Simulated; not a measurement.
# What moves the field gradients of Ba₂MgB₆O₁₂?

Cell of run 1: a measured structure from the Crystallography Open Database (COD), atoms as given.

```cif
data_Ba2MgB6O12
_symmetry_space_group_name_H-M 'R-3:H'
_symmetry_Int_Tables_number 148
_cell_length_a 7.0940
_cell_length_b 7.0940
_cell_length_c 16.7210
_cell_angle_alpha 90.000
_cell_angle_beta 90.000
_cell_angle_gamma 120.000
loop_
_atom_site_label
_atom_site_type_symbol
_atom_site_symmetry_multiplicity
_atom_site_Wyckoff_symbol
_atom_site_fract_x
_atom_site_fract_y
_atom_site_fract_z
Ba Ba 6 c 0.0000 0.0000 0.7882
Mg Mg 3 a 0.0000 0.0000 0.0000
B B 18 f 0.8310 0.0547 0.4116
O10 O 18 f 0.9003 0.5708 0.4133
O16 O 18 f 0.7850 0.8368 0.4114
```

One atom of each set is listed; the run and its k-mesh use a cell of 21 atoms with edges of 6.92, 6.92, 6.92 Å.

Relaxed positions (PBE, cell held):

Ba (0.0000, 0.0000, 0.7898)
Mg (0.0000, 0.0000, 0.0000)
B (0.8312, 0.0557, 0.4117)
O10 (0.9005, 0.5705, 0.4131)
O16 (0.7838, 0.8369, 0.4114)

All runs are DFT with the program (plane waves and PAW, scalar-relativistic unless spin–orbit coupling is named, Γ-centred meshes, Fermi–Dirac smearing where given) in this cell.

Run 1: PBE, atoms as given; 420 eV, 4×4×4 k-points, smearing 0.02 eV.
Run 2: PBE, atoms relaxed; 420 eV, 4×4×4 k-points, smearing 0.02 eV.
Run 3: r2SCAN, at the relaxed atoms; 500 eV, 4×4×4 k-points, smearing 0.02 eV.

```json
{"run": "1", "Ba V_zz (η)": "7.00 (0.00)", "Mg V_zz (η)": "-0.69 (0.00)", "B V_zz (η)": "2.43 (0.67)", "O10 V_zz (η)": "-6.23 (0.33)", "O16 V_zz (η)": "7.77 (0.47)"}
```

The results of the other runs, out of order. V_zz in 10²¹ V/m².

| result | Ba V_zz (η) | Mg V_zz (η) | B V_zz (η) | O10 V_zz (η) | O16 V_zz (η) |
| --- | --- | --- | --- | --- | --- |
| A | 6.28 (0.00) | -0.68 (0.00) | 2.42 (0.68) | -6.21 (0.35) | 7.80 (0.44) |
| B | 6.71 (0.00) | -0.64 (0.00) | 2.56 (0.66) | -6.42 (0.37) | 7.85 (0.45) |

Question: Which result belongs to which run?

Answer: A is run 2, B is run 3. Taken one at a time, the positions of the atoms (as given or relaxed) move the tensors on these sites by up to 0.72 (largest principal value of the change, on Ba), the functional (r2SCAN with its higher cutoff) by 0.43 (Ba).

Without spin–orbit coupling (the program notes it for Ba) the gradients can shift by some per cent, and by up to a factor of two, as the program warns. In run 3 the atoms aren't at the calculated equilibrium (largest force 0.38 eV/Å).

Run times: 3 timed runs behind this (inputs of 21 atoms) took 26 s to 1.9 min of wall time each, on one thread of Arm Neoverse V2. Launch command: `dft run input.yaml --threads 1 --pin off --max-ram 2560MiB --backend cpu --events-out ev --progress --plain --runs-dir out`. The hosts were shared, and the program was a development build.
